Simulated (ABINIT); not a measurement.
A run of ABINIT 10.8.3 (patched build) is set up as follows.

Contents of run.abi:

```
pp_dirpath "./"
pseudos "Pt.upf, Pd.upf"

acell 3*1.0
rprim
     2.6142495733     1.5093376949     8.6178444085
    -2.6142495733     1.5093376949     8.6178444085
     0.0000000000    -3.0186753898     8.6178444085
ntypat 2
znucl 78 46
natom 2
typat 1 2
xcart
     0.0000000000     0.0000000000     6.8405503021
     0.0000000000     0.0000000000     0.0000000000 Angstrom

ecut 38.0

kptopt 1
ngkpt 8 8 8
nshiftk 1
shiftk 0.0 0.0 0.0

ixc -116133

nband 22
occopt 3
tsmear 0.05 eV

nstep 100
tolvrs 1.0e-10

iomode 3
prtwf 0
prteig 0
prtebands 0
enunit 2
prtden 1
prtvha 1
prtvclmb 1
prtpot 1
prtelf 1
```

Potentials or basis: PseudoDojo NC SR PBEsol v0.4.1 standard.

The run is started by

```sh
$ mpirun --bind-to none -np 4 abinit run.abi > log 2>&1
```

Question: Estimate the band gap on the k mesh.

Answer: None (metal or under the smearing width).

Question: Estimate the pressure.

Answer: -6.3 GPa.

Stress tensor (GPa, compression positive):
```
-5.69  0.00  0.00
 0.00 -5.69  0.00
 0.00  0.00 -7.45
```

Spin-orbit coupling is left out, which matters for the levels of Pt.

Timing: the PBEsol single point behind this (2 atoms in its input) took 53 s on 4 MPI ranks of Intel Xeon 6975P-C (Granite Rapids). The host was shared with other jobs.
